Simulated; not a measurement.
# CaPd: squeezing one contact

One table from this session's results is given with a row withheld; the runs are named, their logs left out.

Program: an electronic-structure code. Level of theory: DFT, PBEsol, PAW with the program's default frozen-core files, scalar-relativistic. These are calculated values, not measurements.

**The system as given**

The structure is cubic, space group Pm-3m (No. 221). Conventional cell: a = 3.506 Å, b = 3.506 Å, c = 3.506 Å, α = 90.00°, β = 90.00°, γ = 90.00°. Around Ca (site symmetry m-3m) lie 8 Pd at 3.04 Å. Pd (site symmetry m-3m) is surrounded by 8 Ca at 3.04 Å.

Coordinates:

```cif
data_structure
_symmetry_space_group_name_H-M 'Pm-3m'
_symmetry_Int_Tables_number 221
_cell_length_a 3.5057
_cell_length_b 3.5057
_cell_length_c 3.5057
_cell_angle_alpha 90.000
_cell_angle_beta 90.000
_cell_angle_gamma 90.000
_cell_volume 43.08
loop_
_atom_site_label
_atom_site_type_symbol
_atom_site_symmetry_multiplicity
_atom_site_Wyckoff_symbol
_atom_site_fract_x
_atom_site_fract_y
_atom_site_fract_z
_atom_site_occupancy
Ca1 Ca 1 a 0.00000 0.00000 0.00000 1
Pd1 Pd 1 b 0.50000 0.50000 0.50000 1
```

The file gives the conventional cell by its symmetry; the runs use the cell typed in the input.

Atoms are numbered in the order of the input: Ca1, Pd2.

The first run:

input.yaml

```yaml
crystal:
  lattice:
    - [3.50568548, 0.0, 0.0]
    - [0.0, 3.50568548, 0.0]
    - [0.0, 0.0, 3.50568548]
  atoms:
    - { symbol: Ca, position: [0.0, 0.0, 0.0] }
    - { symbol: Pd, position: [0.5, 0.5, 0.5] }
kpoints:
  mp_grid: { grid: [9, 9, 9] }
scf:
  occupations: { method: fermi_dirac, width: 0.05 }
hamiltonian:
  xc: pbesol
  pseudopotentials: { kind: paw }
output:
  forces: true
  stress: true
  eigenvalues: true
  populations: true
```

The run is started by

```sh
> dft run input.yaml --threads 1 --pin off --max-ram 2048MiB --backend cpu --events-out ev --progress --plain --runs-dir out
```

Steps of the session up to this table: Shortest bond scaled by 1, PAW; Shortest bond scaled by 1.1, PAW; Shortest bond scaled by 0.82, PAW; Shortest bond scaled by 0.7, PAW; Shortest bond scaled by 0.64, PAW; Shortest bond scaled by 0.64, PAW (cutoff 800 eV).

One of the session's tables, all rows but one given; the rest of the session is left out.

```
             method  length (Å)  F from the given length (eV/cell)  force along the bond (eV/Å)  pressure (GPa)  largest force (eV/Å)
                PAW       1.943                              2.833                        9.016           23.68                 9.016
                PAW       2.125                                  ?                            ?               ?                     ?
                PAW       2.490                              0.433                        1.835            2.88                 1.835
                PAW       3.036                              0.000                        0.000           -2.08                 0.000
                PAW       3.340                              0.119                       -0.827           -0.61                 0.827
PAW (cutoff 800 eV)       1.943                                  –                        9.008           23.66                 9.008
```

Q: Estimate the row for PAW, 2.125 from the others.

As computed: F from the given length (eV/cell): 1.593; force along the bond (eV/Å): 5.080; pressure (GPa): 13.42; largest force (eV/Å): 5.080.

Timing: 6 timed runs behind this (inputs of 2 atoms) took 1.7 to 22 s of wall time each (median 6.6 s), on one thread of Arm Neoverse V2. The hosts were shared, so the times are rough. The program was a development build.
